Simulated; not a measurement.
Rough cost of magnetic runs on TiAu (Pmma), 2 threads of Arm Neoverse V2, on a shared host.

```
Ti Au
1.0
     4.61507    0.00000    0.00000
     0.00000    2.95519    0.00000
     0.00000    0.00000    4.94751
Ti Au
2 2
Direct
  0.25000 0.00000 0.82019
  0.75000 0.00000 0.17981
  0.25000 0.50000 0.32411
  0.75000 0.50000 0.67589
```

```
                      run  functional, mesh  k points solved  bands  iterations  wall time (s)  peak memory (GiB)
    PAW: parallel moments       PBE, 6×10×6               96     39          16             24               0.59
     PAW: start Ti1↑ Ti2↓       PBE, 6×10×6               96     39          25             69                0.6
PAW: no spin polarisation       PBE, 6×10×6               96     38           6            6.3               0.46
    LAPW: start Ti1↑ Ti2↓       PBE, 6×10×6               96     67          28            550                1.6
   LAPW: parallel moments       PBE, 6×10×6               96     67          16            170                1.6
```

Roughly how much dearer is an iteration by LAPW than by PAW among the runs with the first row's mesh and spin treatment (collinear)?

About 7 times (medians of wall time over iterations; times from a shared host are rough).

The runs typed with the search for lower states off end where their start leads. Spin–orbit coupling is left out although heavy atoms are present. The state reached may lie above the lowest one, so it isn't offered as the ground state.
